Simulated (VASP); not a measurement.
# Si (Fd-3m) in VASP: a series of runs

Runs on Si. Level: LDA. Tasks: single point.

All numbers are computed with VASP 6.6.1; they aren't measurements. Logs are shortened: lines on timing, memory, paths and dates and some standing lists are left out, and cuts for length are marked.

## Step 1: The undisturbed crystal

The structure is cubic, space group Fd-3m (No. 227). Conventional cell: a = 5.444 Å, b = 5.444 Å, c = 5.444 Å, α = 90.00°, β = 90.00°, γ = 90.00°. Si (site symmetry -43m) is surrounded by 4 Si at 2.36 Å.

## Step 2: Single point, LDA (grid = ENCUT=350 dk=0.6 cell=3x3x2 ISMEAR=0 SIGMA=0.05 LREAL=Auto EDIFF=1e-06)

The input, INCAR:

```
ALGO = Fast
EDIFF = 1E-6
ENCUT = 350
GGA = CA
ISIF = 2
ISMEAR = 0
KPAR = 2
LASPH = T
LCHARG = F
LREAL = Auto
LWAVE = F
NBANDS = 84
NCORE = 1
NELM = 120
PREC = Accurate
SIGMA = 0.05
```

The input, KPOINTS:

```
k-points
0
Gamma
  2 2 2
```

The input, POSCAR:

```
Si
1.0
    0.0000000000      8.1655535595      8.1655535595
    8.1655535595      0.0000000000      8.1655535595
    5.4437023730      5.4437023730      0.0000000000
Si
36
Direct
    0.1666666667      0.1666666667      0.2500000000
    0.1666666667      0.1666666667      0.7500000000
    0.1666666667      0.5000000000      0.2500000000
    0.1666666667      0.5000000000      0.7500000000
    0.1666666667      0.8333333333      0.2500000000
    0.1666666667      0.8333333333      0.7500000000
    0.5000000000      0.1666666667      0.2500000000
    0.5000000000      0.1666666667      0.7500000000
    0.5000000000      0.5000000000      0.2500000000
    0.5000000000      0.5000000000      0.7500000000
    0.5000000000      0.8333333333      0.2500000000
    0.5000000000      0.8333333333      0.7500000000
    0.8333333333      0.1666666667      0.2500000000
    0.8333333333      0.1666666667      0.7500000000
    0.8333333333      0.5000000000      0.2500000000
    0.8333333333      0.5000000000      0.7500000000
    0.8333333333      0.8333333333      0.2500000000
    0.8333333333      0.8333333333      0.7500000000
    0.2500000000      0.2500000000      0.3750000000
    0.2500000000      0.2500000000      0.8750000000
    0.2500000000      0.5833333333      0.3750000000
    0.2500000000      0.5833333333      0.8750000000
    0.2500000000      0.9166666667      0.3750000000
    0.2500000000      0.9166666667      0.8750000000
    0.5833333333      0.2500000000      0.3750000000
    0.5833333333      0.2500000000      0.8750000000
    0.5833333333      0.5833333333      0.3750000000
    0.5833333333      0.5833333333      0.8750000000
    0.5833333333      0.9166666667      0.3750000000
    0.5833333333      0.9166666667      0.8750000000
    0.9166666667      0.2500000000      0.3750000000
    0.9166666667      0.2500000000      0.8750000000
    0.9166666667      0.5833333333      0.3750000000
    0.9166666667      0.5833333333      0.8750000000
    0.9166666667      0.9166666667      0.3750000000
    0.9166666667      0.9166666667      0.8750000000
```

Potentials or basis: VASP PAW LDA potentials, release 64 (Si).

Run with:

```sh
> cat potpaw_LDA.64/Si/POTCAR > POTCAR
> mpirun -np 4 vasp_std > vasp.out
```

OUTCAR:

```text
EDIFF = 1E-6
   ENCUT = 350
   GGA = CA
   ISIF = 2
   ISMEAR = 0
   LASPH = T
   LREAL = Auto
   NELM = 120
   PREC = Accurate

 Found      6 irreducible k-points:

 Following reciprocal coordinates:
            Coordinates               Weight
  0.000000  0.000000  0.000000      1.000000
  0.500000  0.000000  0.000000      2.000000
  0.500000  0.500000  0.000000      1.000000
  0.000000  0.000000  0.500000      1.000000
  0.500000  0.000000  0.500000      2.000000
  0.500000  0.500000  0.500000      1.000000
   k-points           NKPTS =      6   k-points in BZ     NKDIM =      6   number of bands    NBANDS=     84
   number of dos      NEDOS =    301   number of ions     NIONS =     36
   total plane-waves  NPLWV = 235200
   dimension x,y,z NGX =    70 NGY =   70 NGZ =   48
   dimension x,y,z NGXF=   140 NGYF=  140 NGZF=   96
   ions per type =              36
   NGX,Y,Z   is equivalent  to a cutoff of  10.08, 10.08, 10.37 a.u.
   NGXF,Y,Z  is equivalent  to a cutoff of  20.15, 20.15, 20.73 a.u.
 SYSTEM =  unknown system
   PREC   = accura    normal or accurate (medium, high low for compatibility)
   ISTART =      0    job   : 0-new  1-cont  2-samecut
   ICHARG =      2    charge: 1-file 2-atom 10-const
   ISPIN  =      1    spin polarized calculation?
   LNONCOLLINEAR =      F non collinear calculations
   LSORBIT =      F    spin-orbit coupling
   LASPH  =      T    aspherical Exc in radial PAW
   ENCUT  =  350.0 eV  25.72 Ry    5.07 a.u.  17.62 17.62 11.74*2*pi/ulx,y,z
   NELM   =    120;   NELMIN=  2; NELMDL= -5     # of ELM steps
   EDIFF  = 0.1E-05   stopping-criterion for ELM
   LREAL  =      T    real-space projection
   EDIFFG = 0.1E-04   stopping-criterion for IOM
   NSW    =      0    number of steps for IOM
   IBRION =     -1    ionic relax: 0-MD 1-quasi-New 2-CG
   NFREE  =      0    steps in history (QN), initial steepest desc. (CG)
   ISIF   =      2    stress and relaxation
   ISYM   =      2    0-nonsym 1-usesym 2-fastsym
   POTIM  = 0.5000    time-step for ionic-motion
   TEBEG  =    0.0;   TEEND  =   0.0 temperature during run
   PSTRESS=    0.0 pullay stress
   NELECT =     144.0000    total number of electrons
   NUPDOWN=      -1.0000    fix difference up-down
   EMIN   =  10.00;   EMAX   =-10.00  energy-range for DOS
   EFERMI =   0.00;   METHOD = LEGACY
   ISMEAR =     0;   SIGMA  =   0.05  broadening in eV -4-tet -1-fermi 0-gaus
   EFERMI_NEDOS =   21; number of points for ismear=-14 and -15
   IALGO  =     68    algorithm
   IMIX   =      4    mixing-type and parameters
     AMIX     =   0.40;   BMIX     =  1.00
     AMIX_MAG =   1.60;   BMIX_MAG =  1.00
  volume/ion in A,a.u.               =      20.16       136.08
  Fermi-wavevector in a.u.,A,eV,Ry     =   0.954766  1.804247 12.402783  0.911579
  Thomas-Fermi vector in A             =   2.083543
   LORBIT       =      0    0 simple, 1 ext, 2 COOP (PROOUT), +10 PAW based schemes
   GGA     = CA    functional components
   LHFCALC =     F    Hartree Fock is set to
   AEXX    =    0.0000 exact exchange contribution
   IVDW    =     0    specifies the selected vdW correction
   LEPSILON=     F    determine dielectric tensor
   LRPA    =     F    only Hartree local field effects (RPA)
 non-spin polarized calculation
 RMM-DIIS sequential band-by-band and
 Gauss-broadening in eV      SIGMA  =   0.05
  energy-cutoff  :      350.00
  volume of cell :      725.93
 maximum number of plane-waves:     10855
   NGX = 35   NGY = 35   NGZ = 23

 number of electron     143.9999994 magnetization

 Free energy of the ion-electron system (eV)
  ---------------------------------------------------
  ext. energy  EPLUGINS =         0.00000000
  ---------------------------------------------------
  free energy    TOTEN  =      -213.56468963 eV

  energy without entropy =     -213.56468963  energy(sigma->0) =     -213.56468963

 E-fermi :   5.9444     XC(G=0):  -9.5747

 val. band max:        5.7117850927   @ k =   0.0000   0.0000   0.0000
 cond. band min:       6.3162969213   @ k =   0.5000   0.5000   0.0000
 fundamental gap:      0.6045118286
 Fermi energy:         5.9444128530

 k-point     1 :       0.0000    0.0000    0.0000
  band No.  band energies     occupation
      1      -6.2030      2.00000
      2      -4.8335      2.00000
      3      -4.8335      2.00000
      4      -4.8335      2.00000
      5      -4.8335      2.00000
      6      -4.3097      2.00000
[... 76 lines left out ...]
     83       7.3353      0.00000
     84       7.3358      0.00000

 k-point     2 :       0.5000    0.0000    0.0000
  band No.  band energies     occupation
      1      -5.8439      2.00000
      2      -5.8439      2.00000
      3      -4.9108      2.00000
      4      -4.9108      2.00000
      5      -4.1083      2.00000
      6      -4.1083      2.00000
[... 76 lines left out ...]
     83       7.6667      0.00000
     84       7.9494      0.00000

 k-point     3 :       0.5000    0.5000    0.0000
  band No.  band energies     occupation
      1      -5.7216      2.00000
      2      -5.7216      2.00000
      3      -5.2589      2.00000
      4      -5.2589      2.00000
      5      -4.1072      2.00000
      6      -4.1072      2.00000
[... 76 lines left out ...]
     83       7.6515      0.00000
     84       7.6515      0.00000

 k-point     4 :       0.0000    0.0000    0.5000
  band No.  band energies     occupation
      1      -5.4075      2.00000
      2      -5.4075      2.00000
      3      -4.9570      2.00000
      4      -4.9570      2.00000
      5      -4.6931      2.00000
      6      -4.6931      2.00000
[... 76 lines left out ...]
     83       7.6854      0.00000
     84       7.7506      0.00000

 k-point     5 :       0.5000    0.0000    0.5000
  band No.  band energies     occupation
      1      -5.3962      2.00000
      2      -5.3962      2.00000
      3      -5.1709      2.00000
      4      -5.1709      2.00000
      5      -4.7294      2.00000
      6      -4.7294      2.00000
[... 76 lines left out ...]
     83       8.3988      0.00000
     84       8.5939      0.00000

 k-point     6 :       0.5000    0.5000    0.5000
  band No.  band energies     occupation
      1      -5.6367      2.00000
      2      -5.6367      2.00000
      3      -4.4875      2.00000
      4      -4.4875      2.00000
      5      -4.4875      2.00000
      6      -4.4875      2.00000
[... 76 lines left out ...]
     83       8.6047      0.00000
     84       8.6249      0.00000

------------------------ aborting loop because EDIFF is reached ----------------------------------------

  FORCE on cell =-STRESS in cart. coord.  units (eV):
  Direction    XX          YY          ZZ          XY          YZ          ZX
  --------------------------------------------------------------------------------------
  -------------------------------------------------------------------------------------
  Total       -8.0432940     -8.0432940    -11.4276969      2.1842921      0.3550443      0.3550443
  in kB      -17.7520656    -17.7520656    -25.2216597      4.8208728      0.7836055      0.7836056
  external PRESSURE =     -20.2419303 kB  Pullay stress =       0.0000000 kB

 VOLUME and BASIS-vectors are now :
 -----------------------------------------------------------------------------
  energy-cutoff  :      350.00
  volume of cell :      725.93
      direct lattice vectors                 reciprocal lattice vectors
     0.000000000  8.165553559  8.165553559    -0.061232836  0.061232836  0.061232836
     8.165553559  0.000000000  8.165553559     0.061232836 -0.061232836  0.061232836
     5.443702373  5.443702373  0.000000000     0.091849254  0.091849254 -0.091849254

 POSITION                                       TOTAL-FORCE (eV/Angst)
 -----------------------------------------------------------------------------------
      2.72185      2.72185      2.72185         0.001430      0.001430     -0.003545
      5.44370      5.44370      2.72185         0.001430      0.001430     -0.003545
      5.44370      2.72185      5.44370         0.001430      0.001430     -0.003545
      8.16555      5.44370      5.44370         0.001430      0.001430     -0.003545
      8.16555      2.72185      8.16555         0.001430      0.001430     -0.003545
     10.88740      5.44370      8.16555         0.001430      0.001430     -0.003545
[... 28 lines left out ...]
      9.52648      9.52648     14.97018        -0.001430     -0.001430      0.003545
     12.24833     12.24833     14.97018        -0.001430     -0.001430      0.003545
 -----------------------------------------------------------------------------------
    total drift:                                0.000001      0.000001      0.000001

  FREE ENERGIE OF THE ION-ELECTRON SYSTEM (eV)
  ---------------------------------------------------
  free  energy   TOTEN  =      -213.5646896291 eV

  energy  without entropy=     -213.5646896291  energy(sigma->0) =     -213.56468963
```

Wall time 2.2 min (4 MPI ranks of Intel Xeon Platinum 8488C (Sapphire Rapids), shared host); peak memory 0.33 GiB.

The run converged, but some of its settings lie outside the range that counts as converged, so its numbers aren't taken as properties of the crystal.

Results:

- Free energy: -213.5647 eV
- Pressure: -2.0 GPa
- Band gap on the k mesh: 0.60 eV

Caveat: the k mesh is coarse (spacing up to 0.50 Å⁻¹), so the values aren't converged; the result breaks the symmetry of the cell; the run breaks the cell's symmetry a little.

## Step 3: Single point, LDA (grid = ENCUT=300 dk=0.45 cell=3x3x2 ISMEAR=0 SIGMA=0.05 LREAL=Auto EDIFF=1e-06)

Changes to INCAR since step 2:

```diff
@@ -2,3 +2,3 @@
 EDIFF = 1E-6
-ENCUT = 350
+ENCUT = 300
 GGA = CA
```

The input, KPOINTS:

```
k-points
0
Gamma
  2 2 3
```

POSCAR is that of step 2.

Potentials or basis: VASP PAW LDA potentials, release 64 (Si).

Run with:

```sh
> cat potpaw_LDA.64/Si/POTCAR > POTCAR
> mpirun -np 4 vasp_std > vasp.out
```

It took 1.9 min on 4 MPI ranks of Intel Xeon Platinum 8488C (Sapphire Rapids), shared host; peak memory 0.32 GiB.

These settings aren't checked as converged: the numbers below hold their error.

Results:

```
Free energy            : -213.8738 eV
Pressure               : -2.1 GPa
Band gap on the k mesh : 0.62 eV
```

Caveat: the cutoff is under 1.25 times the usual one of these potentials, so pressure, stress and relaxed cells hold a basis-set (Pulay) error; an odd mesh through Γ misses points on the zone boundary, where band edges often lie.

## Step 4: Single point, LDA (grid = ENCUT=350 dk=0.45 cell=3x3x2 ISMEAR=0 SIGMA=0.05 LREAL=False EDIFF=1e-06)

Changes to INCAR since step 3:

```diff
@@ -2,3 +2,3 @@
 EDIFF = 1E-6
-ENCUT = 300
+ENCUT = 350
 GGA = CA
@@ -9,3 +9,3 @@
 LCHARG = F
-LREAL = Auto
+LREAL = F
 LWAVE = F
```

KPOINTS is that of step 3.

POSCAR is that of step 3.

Run with:

```sh
> cat potpaw_LDA.64/Si/POTCAR > POTCAR
> mpirun -np 4 vasp_std > vasp.out
```

Wall time 1.8 min (4 MPI ranks of Intel Xeon Platinum 8488C (Sapphire Rapids), shared host); peak memory 0.32 GiB.

The run converged, but some of its settings lie outside the range that counts as converged, so its numbers aren't taken as properties of the crystal.

Results:

```yaml
Free_energy: -213.9461 eV
Pressure: -2.1 GPa
Band_gap_on_the_k_mesh: 0.61 eV
```

Caveat: an odd mesh through Γ misses points on the zone boundary, where band edges often lie.

## Step 5: The reference run

An earlier run on the cell as given: functional PBE; potentials or basis VASP PAW PBE potentials, release 64 (Si); cutoff 520 eV; k mesh 8 × 8 × 8; occupations fermi-dirac, width 0.05 eV; no spin polarisation.

- Pressure: 1.3 GPa
- Band gap on the k mesh: 0.63 eV, indirect (least direct gap 2.56 eV)
